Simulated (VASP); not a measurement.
# LaScO3 (Pnma) in VASP: electric field gradients with PBE

Aim: the electric field gradients of LaScO3 with PBE.

Program: VASP 6.6.1. These are calculated values, not measurements. Logs are shortened: lines on timing, memory, paths and dates and some standing lists are left out, and cuts for length are marked.

## 1. The cell of the first run

It takes space group Pnma (No. 62, orthorhombic). Conventional cell: a = 5.835 Å, b = 8.144 Å, c = 5.698 Å, α = 90.00°, β = 90.00°, γ = 90.00°. Within 3.2 Å of La (site symmetry m) lie 8 O at 2.39 to 2.91 Å. Within 2.8 Å of Sc (site symmetry -1) lie 6 O at 2.11 to 2.13 Å. O (site symmetry m) has 2 Sc at 2.13 Å and 2 La at 2.39 to 2.53 Å within 2.8 Å. O (site symmetry 1) has 2 Sc at 2.11 to 2.13 Å and 3 La at 2.42 to 2.91 Å and 9 O at 2.94 to 3.20 Å within 3.2 Å.

## 2. Electric field gradients, PBE

File INCAR:

```
PREC = Accurate ; ENCUT = 520
EDIFF = 1E-8 ; ISMEAR = 0
SIGMA = 0.01 ; LREAL = F
LASPH = T ; NELM = 200
ALGO = Normal ; ISIF = 2
LWAVE = F ; LCHARG = F
GGA = PE ; LEFG = T
NBANDS = 96 ; GGA_COMPAT = F
LMAXMIX = 6
```

File KPOINTS:

```
regular mesh
0
Gamma
  4 3 4
```

File POSCAR:

```
LaScO3
1.0
    5.8354835579      0.0000000000      0.0000000000
    0.0000000000      8.1436553843      0.0000000000
    0.0000000000      0.0000000000      5.6977815677
La Sc O
4 4 12
Direct
    0.4542344747      0.2500000000      0.4881673905
    0.5457655253      0.7500000000      0.5118326095
    0.0457655253      0.7500000000      0.9881673905
    0.9542344747      0.2500000000      0.0118326095
    0.0000000000      0.5000000000      0.5000000000
    0.0000000000      0.0000000000      0.5000000000
    0.5000000000      0.5000000000      0.0000000000
    0.5000000000      0.0000000000      0.0000000000
    0.0350702423      0.2500000000      0.6011484508
    0.9649297577      0.7500000000      0.3988515492
    0.4649297577      0.7500000000      0.1011484508
    0.5350702423      0.2500000000      0.8988515492
    0.2033008525      0.4461683498      0.2034833499
    0.7966991475      0.9461683498      0.7965166501
    0.2966991475      0.5538316502      0.7034833499
    0.7033008525      0.0538316502      0.2965166501
    0.7966991475      0.5538316502      0.7965166501
    0.2033008525      0.0538316502      0.2034833499
    0.7033008525      0.4461683498      0.2965166501
    0.2966991475      0.9461683498      0.7034833499
```

Potentials or basis: VASP PAW PBE potentials, release 64 (La, Sc_sv, O).

Command:

```sh
$ cat potpaw_PBE.64/La/POTCAR potpaw_PBE.64/Sc_sv/POTCAR potpaw_PBE.64/O/POTCAR > POTCAR
$ mpirun -np 1 vasp_std > vasp.out
```

OUTCAR:

```text
PREC = Accurate
   ENCUT = 520
   EDIFF = 1E-8
   ISMEAR = 0
   LREAL = F
   LASPH = T
   NELM = 200
   ISIF = 2
   GGA = PE

 ion  position               nearest neighbor table
   1  0.454  0.250  0.488-  12 2.39  16 2.42  19 2.42   9 2.53  18 2.71  13 2.71   5 3.34   6 3.34
                             7 3.46   8 3.46
   2  0.546  0.750  0.512-  11 2.39  15 2.42  20 2.42  10 2.53  17 2.71  14 2.71   5 3.34   6 3.34
                             7 3.46   8 3.46
   3  0.046  0.750  0.988-  10 2.39  14 2.42  17 2.42  11 2.53  15 2.71  20 2.71   7 3.34   8 3.34
                             5 3.46   6 3.46
   4  0.954  0.250  0.012-   9 2.39  13 2.42  18 2.42  12 2.53  16 2.71  19 2.71   7 3.34   8 3.34
                             5 3.46   6 3.46
   5  0.000  0.500  0.500-  13 2.11  17 2.11   9 2.13  10 2.13  15 2.13  19 2.13   1 3.34   2 3.34
                             3 3.46   4 3.46
   6  0.000  0.000  0.500-  14 2.11  18 2.11   9 2.13  10 2.13  16 2.13  20 2.13   1 3.34   2 3.34
                             3 3.46   4 3.46
   7  0.500  0.500  0.000-  15 2.11  19 2.11  11 2.13  12 2.13  17 2.13  13 2.13   3 3.34   4 3.34
                             1 3.46   2 3.46
   8  0.500  0.000  0.000-  16 2.11  20 2.11  11 2.13  12 2.13  18 2.13  14 2.13   3 3.34   4 3.34
                             1 3.46   2 3.46
   9  0.035  0.250  0.601-   5 2.13   6 2.13   4 2.39   1 2.53
  10  0.965  0.750  0.399-   5 2.13   6 2.13   3 2.39   2 2.53
  11  0.465  0.750  0.101-   7 2.13   8 2.13   2 2.39   3 2.53
  12  0.535  0.250  0.899-   7 2.13   8 2.13   1 2.39   4 2.53
  13  0.203  0.446  0.203-   5 2.11   7 2.13   4 2.42   1 2.71
  14  0.797  0.946  0.797-   6 2.11   8 2.13   3 2.42   2 2.71
  15  0.297  0.554  0.703-   7 2.11   5 2.13   2 2.42   3 2.71
  16  0.703  0.054  0.297-   8 2.11   6 2.13   1 2.42   4 2.71
  17  0.797  0.554  0.797-   5 2.11   7 2.13   3 2.42   2 2.71
  18  0.203  0.054  0.203-   6 2.11   8 2.13   4 2.42   1 2.71
  19  0.703  0.446  0.297-   7 2.11   5 2.13   1 2.42   4 2.71
  20  0.297  0.946  0.703-   8 2.11   6 2.13   2 2.42   3 2.71

  LATTYP: Found a simple orthorhombic cell.
 ALAT       =     5.6977815677
 B/A-ratio  =     1.0241676499
 C/A-ratio  =     1.4292677400

  Lattice vectors:

 A1 = (   0.0000000000,   0.0000000000,   5.6977815677)
 A2 = (   5.8354835579,   0.0000000000,   0.0000000000)
 A3 = (   0.0000000000,   8.1436553843,   0.0000000000)

Analysis of symmetry for initial positions (statically):
=====================================================================
 Subroutine PRICEL returns:
 Original cell was already a primitive cell.

 Routine SETGRP: Setting up the symmetry group for a
 simple orthorhombic supercell.

 Subroutine GETGRP returns: Found  8 space group operations
 (whereof  2 operations were pure point group operations)
 out of a pool of  8 trial point group operations.

The static configuration has the point symmetry S_2 .
 The point group associated with its full space group is D_2h.

Analysis of symmetry for dynamics (positions and initial velocities):
=====================================================================
 Subroutine PRICEL returns:
 Original cell was already a primitive cell.

 Routine SETGRP: Setting up the symmetry group for a
 simple orthorhombic supercell.

 Subroutine GETGRP returns: Found  8 space group operations
 (whereof  2 operations were pure point group operations)
 out of a pool of  8 trial point group operations.

The dynamic configuration has the point symmetry S_2 .
 The point group associated with its full space group is D_2h.

 Subroutine INISYM returns: Found  8 space group operations
 (whereof  2 operations are pure point group operations),
 and found     1 'primitive' translations

----------------------------------------------------------------------------------------

                                     Primitive cell

  volume of cell :     270.7709

  direct lattice vectors                    reciprocal lattice vectors
     5.835483558  0.000000000  0.000000000     0.171365404  0.000000000  0.000000000
     0.000000000  8.143655384  0.000000000     0.000000000  0.122794980  0.000000000
     0.000000000  0.000000000  5.697781568     0.000000000  0.000000000  0.175506904

  length of vectors
     5.835483558  8.143655384  5.697781568     0.171365404  0.122794980  0.175506904

  position of ions in fractional coordinates (direct lattice)
     0.454234475  0.250000000  0.488167391
     0.545765525  0.750000000  0.511832609
     0.045765525  0.750000000  0.988167391
     0.954234475  0.250000000  0.011832609
[... 123 lines left out ...]
     AMIX     =   0.40;   BMIX     =  1.00
     AMIX_MAG =   1.60;   BMIX_MAG =  1.00
  volume/ion in A,a.u.               =      13.54        91.36
  Fermi-wavevector in a.u.,A,eV,Ry     =   1.373770  2.596050 25.677528  1.887245
  Thomas-Fermi vector in A             =   2.499257
   LORBIT       =      0    0 simple, 1 ext, 2 COOP (PROOUT), +10 PAW based schemes
   GGA     = PE    functional components
   LHFCALC =     F    Hartree Fock is set to
   AEXX    =    0.0000 exact exchange contribution
   IVDW    =     0    specifies the selected vdW correction
   LEPSILON=     F    determine dielectric tensor
   LRPA    =     F    only Hartree local field effects (RPA)
 non-spin polarized calculation
 Gauss-broadening in eV      SIGMA  =   0.01
  energy-cutoff  :      520.00
  volume of cell :      270.77
 maximum number of plane-waves:      7318
 NGX is ok and might be reduce to    48
   NGX = 21   NGY = 31   NGZ = 21

 number of electron     160.0000033 magnetization

 Free energy of the ion-electron system (eV)
  ---------------------------------------------------
  ext. energy  EPLUGINS =         0.00000000
  ---------------------------------------------------
  free energy    TOTEN  =      -174.73192736 eV

  energy without entropy =     -174.73192736  energy(sigma->0) =     -174.73192736

 E-fermi :   5.0987     XC(G=0): -10.9831

 val. band max:        4.9278723527   @ k =   0.0000   0.0000   0.0000
 cond. band min:       8.8447402747   @ k =   0.0000   0.0000   0.0000
 fundamental gap:      3.9168679220
 Fermi energy:         5.0987454388

 k-point     1 :       0.0000    0.0000    0.0000
  band No.  band energies     occupation
      1     -41.9996      2.00000
      2     -41.9972      2.00000
      3     -41.9949      2.00000
      4     -41.9925      2.00000
      5     -24.9711      2.00000
      6     -24.9439      2.00000
[... 1699 lines left out ...]
     91       9.9077      0.00000
     92       9.9080      0.00000
 [bands above 92 left out]

------------------------ aborting loop because EDIFF is reached ----------------------------------------

  FORCE on cell =-STRESS in cart. coord.  units (eV):
  Direction    XX          YY          ZZ          XY          YZ          ZX
  --------------------------------------------------------------------------------------
  -------------------------------------------------------------------------------------
  Total        0.5652520      0.5818780      0.5923637      0.0000000      0.0000000      0.0000000
  in kB        3.3446500      3.4430273      3.5050721      0.0000000      0.0000000      0.0000000
  external PRESSURE =       3.4309165 kB  Pullay stress =       0.0000000 kB

 VOLUME and BASIS-vectors are now :
 -----------------------------------------------------------------------------
  energy-cutoff  :      520.00
  volume of cell :      270.77
      direct lattice vectors                 reciprocal lattice vectors
     5.835483558  0.000000000  0.000000000     0.171365404  0.000000000  0.000000000
     0.000000000  8.143655384  0.000000000     0.000000000  0.122794980  0.000000000
     0.000000000  0.000000000  5.697781568     0.000000000  0.000000000  0.175506904

 POSITION                                       TOTAL-FORCE (eV/Angst)
 -----------------------------------------------------------------------------------
      2.65068      2.03591      2.78147         0.002133      0.000000      0.000798
      3.18481      6.10774      2.91631        -0.002133      0.000000     -0.000798
      0.26706      6.10774      5.63036        -0.002133      0.000000      0.000798
      5.56842      2.03591      0.06742         0.002133      0.000000     -0.000798
      0.00000      4.07183      2.84889         0.000000      0.000000     -0.000000
      0.00000      0.00000      2.84889         0.000000      0.000000     -0.000000
[... 12 lines left out ...]
      4.10410      3.63344      1.68949        -0.014494     -0.031518      0.022006
      1.73138      7.70527      4.00829         0.014494     -0.031518     -0.022006
 -----------------------------------------------------------------------------------
    total drift:                               -0.000000      0.000000      0.000000

  FREE ENERGIE OF THE ION-ELECTRON SYSTEM (eV)
  ---------------------------------------------------
  free  energy   TOTEN  =      -174.7319273639 eV

  energy  without entropy=     -174.7319273639  energy(sigma->0) =     -174.73192736

 Electric field gradients (V/A^2)
---------------------------------------------------------------------
 ion       V_xx      V_yy      V_zz      V_xy      V_xz      V_yz
---------------------------------------------------------------------
   1     -27.066    69.128   -42.062     0.000    88.992    -0.000
   2     -27.066    69.128   -42.062    -0.000    88.992    -0.000
   3     -27.066    69.128   -42.062    -0.000   -88.992     0.000
   4     -27.066    69.128   -42.062    -0.000   -88.992     0.000
   5       2.370     1.806    -4.175     6.513     3.034    -3.893
   6       2.370     1.806    -4.175    -6.513     3.034     3.893
[... 12 lines left out ...]
  19      -1.547     2.253    -0.706    -8.613    -6.772    13.034
  20      -1.547     2.253    -0.706     8.613    -6.772   -13.034
---------------------------------------------------------------------

 Electric field gradients after diagonalization (V/A^2)
 (convention: |V_zz| > |V_xx| > |V_yy|)
----------------------------------------------------------------------
 ion       V_xx      V_yy      V_zz     asymmetry (V_yy - V_xx)/ V_zz
----------------------------------------------------------------------
   1      69.128    54.743  -123.871       0.116
   2      69.128    54.743  -123.871       0.116
   3      69.128    54.743  -123.871       0.116
   4      69.128    54.743  -123.871       0.116
   5       8.629     0.593    -9.222       0.871
   6       8.629     0.593    -9.222       0.871
[... 12 lines left out ...]
  19     -12.418    -7.142    19.560       0.270
  20     -12.418    -7.142    19.560       0.270
----------------------------------------------------------------------

           NMR quadrupolar parameters

 Cq : quadrupolar parameter    Cq=e*Q*V_zz/h
 eta: asymmetry parameters     (V_yy - V_xx)/ V_zz
 Q  : nuclear electric quadrupole moment in mb (millibarn)
----------------------------------------------------------------------
 ion       Cq(MHz)       eta       Q (mb)
----------------------------------------------------------------------
   1      -0.300       0.116       1.000
   2      -0.300       0.116       1.000
   3      -0.300       0.116       1.000
   4      -0.300       0.116       1.000
   5      -0.022       0.871       1.000
   6      -0.022       0.871       1.000
[... 12 lines left out ...]
  19       0.047       0.270       1.000
  20       0.047       0.270       1.000
----------------------------------------------------------------------
```

Run time: 22 min. Hardware: 1 thread of AMD EPYC 7R13 (Zen 3), shared host; peak memory 0.56 GiB.

What came out:

```yaml
Free_energy: -174.7319 eV
Pressure: 0.3 GPa
Largest_force: 0.041 eV/Å
Band_gap_on_the_k_mesh: 3.92 eV
Largest_electric_field_gradient_by_atom: La -123.9; Sc -9.2; O +7.8, +19.6 (each value once) V/Å²
```

Forces in eV/Å, atoms in the order of the input:
```
La   0.002  0.000  0.001
La  -0.002  0.000 -0.001
La  -0.002  0.000  0.001
La   0.002  0.000 -0.001
Sc   0.000  0.000  0.000
Sc   0.000  0.000  0.000
Sc   0.000  0.000  0.000
Sc   0.000  0.000  0.000
O    0.014  0.000  0.038
O   -0.014  0.000 -0.038
O   -0.014  0.000  0.038
O    0.014  0.000 -0.038
O   -0.014 -0.032 -0.022
O    0.014 -0.032  0.022
O    0.014  0.032 -0.022
O   -0.014  0.032  0.022
O    0.014  0.032  0.022
O   -0.014  0.032 -0.022
O   -0.014 -0.032  0.022
O    0.014 -0.032 -0.022
```

Electric field gradients, principal values (V/Å²):
| atom | least | middle | greatest (by size) |
| --- | --- | --- | --- |
| 1 La | 54.743 | 69.128 | -123.871 |
| 2 La | 54.743 | 69.128 | -123.871 |
| 3 La | 54.743 | 69.128 | -123.871 |
| 4 La | 54.743 | 69.128 | -123.871 |
| 5 Sc | 0.593 | 8.629 | -9.222 |
| 6 Sc | 0.593 | 8.629 | -9.222 |
| 7 Sc | 0.593 | 8.629 | -9.222 |
| 8 Sc | 0.593 | 8.629 | -9.222 |
| 9 O | -2.359 | -5.424 | 7.784 |
| 10 O | -2.359 | -5.424 | 7.784 |
| 11 O | -2.359 | -5.424 | 7.784 |
| 12 O | -2.359 | -5.424 | 7.784 |
| 13 O | -7.142 | -12.418 | 19.560 |
| 14 O | -7.142 | -12.418 | 19.560 |
| 15 O | -7.142 | -12.418 | 19.560 |
| 16 O | -7.142 | -12.418 | 19.560 |
| 17 O | -7.142 | -12.418 | 19.560 |
| 18 O | -7.142 | -12.418 | 19.560 |
| 19 O | -7.142 | -12.418 | 19.560 |
| 20 O | -7.142 | -12.418 | 19.560 |

Caveat: without QUAD_EFG the Cq values of the log hold for a quadrupole moment of 1 mb, not for the nuclei; spin-orbit coupling is left out, which moves the levels of the heavy elements.
